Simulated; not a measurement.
# WO3: field gradients as cell or settings change, part 2 of 4

Aim: follow the field gradients at the nuclei of WO3 through further changes. The cell is a structure deposited in the COD. Its positions were relaxed in an earlier run. Planned: ions relaxed at fixed cell; functional r2SCAN at the relaxed positions; a check of accuracy with n_extra_bands; z stretched by -3 %, ions relaxed.

DFT, PBE, plane-wave PAW, default files, scalar-relativistic, frozen cores, as far as a step names no other. Earlier steps stand in the parts before.

**3. Functional r2SCAN at the relaxed positions**

input.yaml

```yaml
crystal:
  lattice:
    - [5.2885, 0.0, 0.0]
    - [0.0, 5.2885, 0.0]
    - [0.0, 0.0, 7.8626]
  atoms:
    - { symbol: W, position: [0.5, 0.0, 0.2818498947] }
    - { symbol: W, position: [0.0, 0.5, 0.2181501053] }
    - { symbol: W, position: [0.0, 0.5, 0.7181501053] }
    - { symbol: W, position: [0.5, 0.0, 0.7818498947] }
    - { symbol: O, position: [0.2116640074, 0.7883359926, 0.25] }
    - { symbol: O, position: [0.7116640074, 0.7116640074, 0.25] }
    - { symbol: O, position: [0.7883359926, 0.2116640074, 0.25] }
    - { symbol: O, position: [0.2883359926, 0.2883359926, 0.25] }
    - { symbol: O, position: [0.2883359926, 0.7116640074, 0.75] }
    - { symbol: O, position: [0.7883359926, 0.7883359926, 0.75] }
    - { symbol: O, position: [0.7116640074, 0.2883359926, 0.75] }
    - { symbol: O, position: [0.2116640074, 0.2116640074, 0.75] }
    - { symbol: O, position: [0.5, 0.0, 0.0055895368] }
    - { symbol: O, position: [0.0, 0.5, 0.4944104632] }
    - { symbol: O, position: [0.0, 0.5, 0.9944104632] }
    - { symbol: O, position: [0.5, 0.0, 0.5055895368] }
kpoints:
  mp_grid: { grid: [5, 5, 3] }
scf:
  occupations: { method: fermi_dirac, width: 0.02 }
hamiltonian:
  xc: r2scan
  pseudopotentials: { kind: paw, frozen_core: stored }
output:
  forces: true
  stress: true
  populations: true
  efg: { quadrupole_moments_barn: { O: -0.02558 } }
```

The run is started by

```
> dft run input.yaml --threads 4 --pin off --max-ram 8192MiB --backend cpu --events-out ev --progress --plain --runs-dir out
```

Output:

```text
Warning: RAYON_NUM_THREADS=4 ignored (pool sized by the plan → 4); use --threads N
W: output.efg is read without spin–orbit coupling, which moves field gradients at and beside such atoms by some per cent and up to a factor of two; PAW files take it under magnetization.noncollinear and magnetization.spin_orbit
Engine: dft, x86_64-unknown-linux-gnu
Pseudopotentials: kind: paw
Pseudopotential: W, paw, valence charge 14, recommended cutoff 500 eV (meta_gga), W.paw
Pseudopotential: O, paw, valence charge 6, recommended cutoff 500 eV (meta_gga), O.paw
Functional definition: r2SCAN
  parameter k0 = 0.174
  parameter k1 = 0.065
  parameter a1 = 4.9479
  exchange = r2scan_x(k0 = k0, k1 = k1, a1 = a1)
  correlation = r2scan_c
Crystal: 16 atoms, lattice volume = 219.903 Å³
Basis set: ecut = 500 eV, 5585 PW (Γ), exchange–correlation on 160×160×240 points (64 copies of the dense FFT grid, shifted against one another)
Bands: 80, of which v1, the nominal top of the filled ones, is band 64 counted from 1 (63 counted from 0)
Symmetry: 16 space group operations
Space group: P4/ncc (ITA 130), of the structure as read, at distance tolerance 6.0e-5 Å
k-points: 12 of 75
Non-local potential: W, projectors of the file, l = 0: 3, l = 1: 2, l = 2: 2, l = 3: 1
Non-local potential: O, projectors of the file, l = 0: 2, l = 1: 2, l = 2: 1
PAW form: soft (Blöchl's): semilocal exchange-correlation on the pseudo side does not see the compensation charge
PAW frozen core: W, as the file was generated: the input asks for it (`frozen_core: stored`)
PAW frozen core: O, as the file was generated: the input asks for it (`frozen_core: stored`)
PAW one-centre angular grid: W, 590 points (default); XC on 160 Gauss nodes
PAW one-centre angular grid: O, 302 points (default); XC on 160 Gauss nodes
Initial density: superposition of atomic densities (neutral atoms: chi_scale 0, normalization atom), corrected by the library's trained network
Initial wavefunctions: pseudopotential atomic-orbital guess
Functional: x = r2scan, c = r2scan; τ floored in thin density (d = 2e-4 eV/Å³)
SCF iter   1: F=—  HF=-48417.748056 eV  |F-HF|=—  |Δ(HF+E_count)|=         —  Δρ=1.19e-2  dr2=3.72e-1  dr2_τ=1.20e0  ethr=1.77e-3  ⟨swp⟩=6.0  Hψ=3502  notcnv=0  defer=55
preconditioner: auto → Resta (q_TF=auto, 2.493 Å⁻¹)  ε∞=5.1  [insulator: Δε(μ)=1.603 eV  Ē_g=12.087 eV  σ=0.020 eV  W_gap=1.00  n_scr=50 (ndim 8)  ℏωp=24.5 eV  f_vac=0.182  D(μ)=0.00/eV (n_scr^D=0)  ε∞_Penn≈5.1]
SCF iter   2: F=—  HF=-48417.871226 eV  |F-HF|=—  |Δ(HF+E_count)|=   1.23e-1  Δρ=6.20e-3  dr2=2.83e-2  dr2_τ=2.90e-2  ethr=2.90e-4  ⟨swp⟩=2.0  Hψ=1685  notcnv=0  defer=131
SCF iter   3: F=—  HF=-48417.873075 eV  |F-HF|=—  |Δ(HF+E_count)|=   1.85e-3  Δρ=2.89e-3  dr2=1.06e-2  dr2_τ=1.04e-3  ethr=2.21e-5  ⟨swp⟩=2.0  Hψ=1414  notcnv=0  defer=131
SCF iter   4: F=—  HF=-48417.873715 eV  |F-HF|=—  |Δ(HF+E_count)|=   6.39e-4  Δρ=9.91e-4  dr2=1.35e-3  dr2_τ=1.70e-4  ethr=8.30e-6  ⟨swp⟩=2.1  Hψ=1046  notcnv=0  defer=131
SCF iter   5: F=—  HF=-48417.873812 eV  |F-HF|=—  |Δ(HF+E_count)|=   9.72e-5  Δρ=2.07e-4  dr2=6.43e-5  dr2_τ=1.31e-5  ethr=1.05e-6  ⟨swp⟩=2.0  Hψ=1264  notcnv=0  defer=131
SCF iter   6: F=—  HF=-48417.873590 eV  |F-HF|=—  |Δ(HF+E_count)|=   2.21e-4  Δρ=6.69e-5  dr2=1.42e-5  dr2_τ=7.22e-7  ethr=5.02e-8  ⟨swp⟩=2.9  Hψ=1695  notcnv=0  defer=131
SCF iter   7: F=—  HF=-48417.873594 eV  |F-HF|=—  |Δ(HF+E_count)|=   3.96e-6  Δρ=1.93e-5  dr2=1.03e-6  dr2_τ=1.34e-7  ethr=1.11e-8  ⟨swp⟩=2.2  Hψ=1353  notcnv=0  defer=131
SCF iter   8: F=-48417.873595 eV  HF=-48417.873595 eV  |F-HF|=7.94e-8  |Δ(HF+E_count)|=   4.04e-7  Δρ=3.51e-6  dr2=4.86e-8  dr2_τ=2.97e-9  ethr=7.81e-11  ⟨swp⟩=10.0  Hψ=4595  notcnv=0
SCF 1 converged in 8 iterations: F = -48417.873595 eV  dr2 = 4.86e-8
SCF converged after 8 iterations
Free energy (F): -48417.873595 eV
Harris-Foulkes:  -48417.873595 eV  (|F-HF|=7.94e-8)
Internal energy: -48417.873595 eV  (E = F + TS)
E sigma→0 (E₀):  -48417.873595 eV
Fermi energy:    6.197221 eV
--- Per-component energies (eV) ---
  E_band       = -1519.188458
  E_kinetic    = 3888.940490
  E_local      = -10692.835254  (includes V_loc(G=0)·N_el)
  E_nonlocal   = 557.412516
  E_hartree    = 3923.680135
  E_xc         = -1862.778447
  E_vxc        = -2287.463137  (∫ρ·V_xc dr)
  E_paw        = -36286.690037  (= ΣΔE_a)
  E_vpaw       = -967.716383  (= ΣTr[D̂ρ^β])
  E_aug_tail   = 0.012128  (compensation charges beyond the density's cutoff)
  E_vtau       = 135.087957  (kinetic-family band-sum trace: ∫τ·v_τ [+ j·A + Jᵃ·Aᵃ] dr)
  E_ewald      = -7945.615126
  E_smearing   = -0.000000  (= −TS)
  E_closure    = 0.000000  (closes the sum)
  Σ components = -48417.873595   (vs F -48417.873595, Δ=0.00e0)
--- Forces (eV/Å), atoms counted from 1 ---
  atom   1  W      0.00000000     0.00000000     0.35065032
  atom   2  W      0.00000000     0.00000000    -0.35065032
  atom   3  W      0.00000000     0.00000000    -0.35065032
  atom   4  W      0.00000000     0.00000000     0.35065032
  atom   5  O      0.06518906    -0.06518906     0.00000000
  atom   6  O      0.06518906     0.06518906    -0.00000000
  atom   7  O     -0.06518906     0.06518906     0.00000000
  atom   8  O     -0.06518906    -0.06518906    -0.00000000
  atom   9  O     -0.06518906     0.06518906     0.00000000
  atom  10  O     -0.06518906    -0.06518906    -0.00000000
  atom  11  O      0.06518906    -0.06518906    -0.00000000
  atom  12  O      0.06518906     0.06518906     0.00000000
  atom  13  O      0.00000000     0.00000000    -0.50121943
  atom  14  O      0.00000000    -0.00000000     0.50121943
  atom  15  O      0.00000000     0.00000000     0.50121943
  atom  16  O      0.00000000    -0.00000000    -0.50121943
  max |Σ_I F_I| component: 1.38e-17 eV/Å
--- Stress (GPa, compression-positive) ---
       -4.526279       0.000000       0.000000
        0.000000      -4.526279       0.000000
        0.000000       0.000000      -2.321722
  P = ⅓ Tr σ = -3.7914 GPa (-37.914 kbar)
--- PAW observables at the nuclei: V_zz in 10²¹ V/m², potentials from the cell's mean, atoms counted from 1 ---
  atom   1  W  V_zz =   +15.684530   η = 0.0000   by run symmetry: allowed
            electrostatic potential = -14799.487318 V   contact ρ = none
  atom   2  W  V_zz =   +15.684530   η = 0.0000   by run symmetry: allowed
            electrostatic potential = -14799.487318 V   contact ρ = none
  atom   3  W  V_zz =   +15.684530   η = 0.0000   by run symmetry: allowed
            electrostatic potential = -14799.487318 V   contact ρ = none
  atom   4  W  V_zz =   +15.684530   η = 0.0000   by run symmetry: allowed
            electrostatic potential = -14799.487318 V   contact ρ = none
  atom   5  O  V_zz =    +5.120357   η = 0.3761   by run symmetry: allowed   C_q = -3.1671 MHz
            electrostatic potential = -623.296287 V   contact ρ = none
  atom   6  O  V_zz =    +5.120357   η = 0.3761   by run symmetry: allowed   C_q = -3.1671 MHz
            electrostatic potential = -623.296287 V   contact ρ = none
  atom   7  O  V_zz =    +5.120357   η = 0.3761   by run symmetry: allowed   C_q = -3.1671 MHz
            electrostatic potential = -623.296287 V   contact ρ = none
  atom   8  O  V_zz =    +5.120357   η = 0.3761   by run symmetry: allowed   C_q = -3.1671 MHz
            electrostatic potential = -623.296287 V   contact ρ = none
  atom   9  O  V_zz =    +5.120357   η = 0.3761   by run symmetry: allowed   C_q = -3.1671 MHz
            electrostatic potential = -623.296287 V   contact ρ = none
  atom  10  O  V_zz =    +5.120357   η = 0.3761   by run symmetry: allowed   C_q = -3.1671 MHz
            electrostatic potential = -623.296287 V   contact ρ = none
  atom  11  O  V_zz =    +5.120357   η = 0.3761   by run symmetry: allowed   C_q = -3.1671 MHz
            electrostatic potential = -623.296287 V   contact ρ = none
  atom  12  O  V_zz =    +5.120357   η = 0.3761   by run symmetry: allowed   C_q = -3.1671 MHz
            electrostatic potential = -623.296287 V   contact ρ = none
  atom  13  O  V_zz =    +2.059572   η = 0.0000   by run symmetry: allowed   C_q = -1.2739 MHz
            electrostatic potential = -623.015036 V   contact ρ = none
  atom  14  O  V_zz =    +2.059572   η = 0.0000   by run symmetry: allowed   C_q = -1.2739 MHz
            electrostatic potential = -623.015036 V   contact ρ = none
  atom  15  O  V_zz =    +2.059572   η = 0.0000   by run symmetry: allowed   C_q = -1.2739 MHz
            electrostatic potential = -623.015036 V   contact ρ = none
  atom  16  O  V_zz =    +2.059572   η = 0.0000   by run symmetry: allowed   C_q = -1.2739 MHz
            electrostatic potential = -623.015036 V   contact ρ = none
--- Band table (eV; the first three rows and the last of 12) ---
  k-point 0: bands = ["-70.9606", "-70.9604", "-70.9595", "-70.9593", "-34.6120", "-34.6068", "-34.5582", "-34.5539", "-34.5083", "-34.5083", "-34.5055", "-34.5055", "-34.4241", "-34.4241", "-34.4217", "-34.4217", "-13.6720", "-13.4128", "-12.9940", "-12.8714", "-12.8598", "-12.7915", "-11.9615", "-11.8855", "-11.6684", "-11.6684", "-11.6521", "-11.6521", "-1.4205", "-1.4195", "-1.2242", "-0.9899", "-0.9085", "-0.6920", "0.1563", "0.2273", "0.3042", "0.3042", "1.7065", "1.7065", "2.4203", "2.4203", "2.4695", "2.8493", "2.8493", "2.9248", "2.9248", "3.1404", "3.1412", "3.1412", "3.4658", "4.1964", "4.1964", "4.3077", "4.3676", "4.5315", "4.7512", "4.7512", "4.7788", "4.7788", "5.4813", "5.4813", "5.4898", "5.4944", "6.8738", "6.8772", "7.7007", "7.7007", "9.8867", "9.8867", "10.5661", "10.5673", "10.9424", "10.9424", "11.1206", "11.6452", "11.6452", "12.3691", "12.3764", "12.8555"]
  k-point 1: bands = ["-70.9605", "-70.9604", "-70.9595", "-70.9594", "-34.5986", "-34.5937", "-34.5717", "-34.5672", "-34.5076", "-34.5076", "-34.5062", "-34.5062", "-34.4235", "-34.4235", "-34.4223", "-34.4223", "-13.5785", "-13.4535", "-12.8685", "-12.8627", "-12.7506", "-12.6368", "-12.2348", "-12.1872", "-11.6644", "-11.6644", "-11.6562", "-11.6562", "-1.4202", "-1.4198", "-1.0321", "-0.9940", "-0.2213", "0.0952", "0.1736", "0.2091", "0.5593", "0.5593", "1.2246", "1.2246", "1.4933", "2.0148", "2.4690", "2.4690", "2.7359", "2.7359", "3.0156", "3.0156", "3.1901", "3.1901", "3.5910", "3.9301", "4.4089", "4.4908", "4.5067", "4.5067", "4.7567", "4.7567", "4.7841", "4.7841", "5.2305", "5.2305", "5.4934", "5.4940", "6.8746", "6.8763", "8.2986", "8.2986", "9.3882", "9.3882", "10.5663", "10.5670", "11.0358", "11.0358", "11.3863", "11.3863", "12.2370", "12.3707", "12.3743", "13.4388"]
  k-point 2: bands = ["-70.9605", "-70.9603", "-70.9596", "-70.9594", "-34.6117", "-34.6075", "-34.5582", "-34.5545", "-34.5003", "-34.5000", "-34.4976", "-34.4975", "-34.4322", "-34.4321", "-34.4298", "-34.4298", "-13.5575", "-13.2711", "-13.0137", "-12.7734", "-12.7615", "-12.7596", "-11.9641", "-11.8920", "-11.8544", "-11.8442", "-11.8044", "-11.7888", "-1.1195", "-1.0667", "-1.0662", "-0.9286", "-0.6379", "-0.4413", "0.3626", "0.3920", "0.4565", "0.4753", "1.5962", "1.6162", "2.0738", "2.1377", "2.4376", "2.5308", "2.5398", "2.6060", "2.6635", "3.0767", "3.1445", "3.1791", "3.8992", "3.8996", "3.9013", "4.0401", "4.0545", "4.1586", "4.3056", "4.6216", "4.6650", "4.7313", "5.3857", "5.4171", "5.4302", "5.4570", "7.6179", "7.6631", "8.0200", "8.1331", "9.9375", "9.9894", "10.5052", "10.6322", "10.6486", "10.9006", "11.4141", "11.4343", "11.4963", "12.6772", "12.6837", "12.7593"]
  k-point 11: bands = ["-70.9601", "-70.9600", "-70.9600", "-70.9599", "-34.5964", "-34.5960", "-34.5698", "-34.5694", "-34.5114", "-34.5100", "-34.5032", "-34.5019", "-34.4282", "-34.4270", "-34.4202", "-34.4190", "-13.2362", "-13.1255", "-13.1191", "-12.9908", "-12.6400", "-12.6121", "-12.2091", "-12.1984", "-11.8911", "-11.8823", "-11.7368", "-11.7280", "-1.2808", "-1.2750", "-0.9481", "-0.9306", "-0.0899", "-0.0752", "0.4812", "0.5964", "1.2045", "1.2433", "1.7472", "1.8024", "1.9027", "1.9440", "2.2448", "2.4242", "2.4281", "2.5346", "2.6902", "2.9071", "2.9894", "3.0302", "3.3787", "3.4242", "3.6748", "3.7303", "4.0530", "4.0773", "4.1082", "4.2513", "4.3533", "4.3646", "4.4982", "4.5414", "5.1659", "5.2060", "8.3583", "8.5941", "9.4778", "9.5997", "9.7309", "9.7428", "9.9846", "10.0119", "10.7114", "10.9599", "11.1495", "11.3611", "12.3566", "12.7255", "12.9995", "13.5335"]
--- Löwdin populations: 16 sites ---
  site symbol       q [e]
     0      W     12.0073
     1      W     12.0073
     2      W     12.0073
     3      W     12.0073
     4      O      6.6359
     5      O      6.6359
     6      O      6.6359
     7      O      6.6359
     8      O      6.6359
     9      O      6.6359
    10      O      6.6359
    11      O      6.6359
    12      O      6.5611
    13      O      6.5611
    14      O      6.5611
    15      O      6.5611
  spilling = 0.004991 (of n_electrons = 128.000000)
```

Wall time 3.6 s (4 threads of AMD EPYC 9R45 (Zen 5), shared host); peak memory 1.2 GiB.

The run ends with gap on the mesh 1.37 eV, largest force 0.501 eV/Å, pressure -3.8 GPa.

What changed since step 2 (V_zz in 10²¹ V/m²):

| site | atoms | V_zz, PBE, rigid cores | V_zz, r2SCAN, rigid cores | η, PBE, rigid cores | η, r2SCAN, rigid cores |
| --- | --- | --- | --- | --- | --- |
| W | 1, 2, 3, … | 14.78 | 15.68 | 0.00 | 0.00 |
| O5 | 5, 6, 7, … | 4.80 | 5.12 | 0.42 | 0.38 |
| O13 | 13, 14, 15, … | 1.90 | 2.06 | 0.00 | 0.00 |

The sizes of the gradients above 0.15 moved by 7 % in the median, 8 % at the site that moves most (small gradients counted from 0.15; O13, 1.90 to 2.06). The cutoff follows the datasets, from 420 to 500 eV. With rigid cores the core electrons don't respond to the crystal's field.

(Continued in part 3 of 4.)
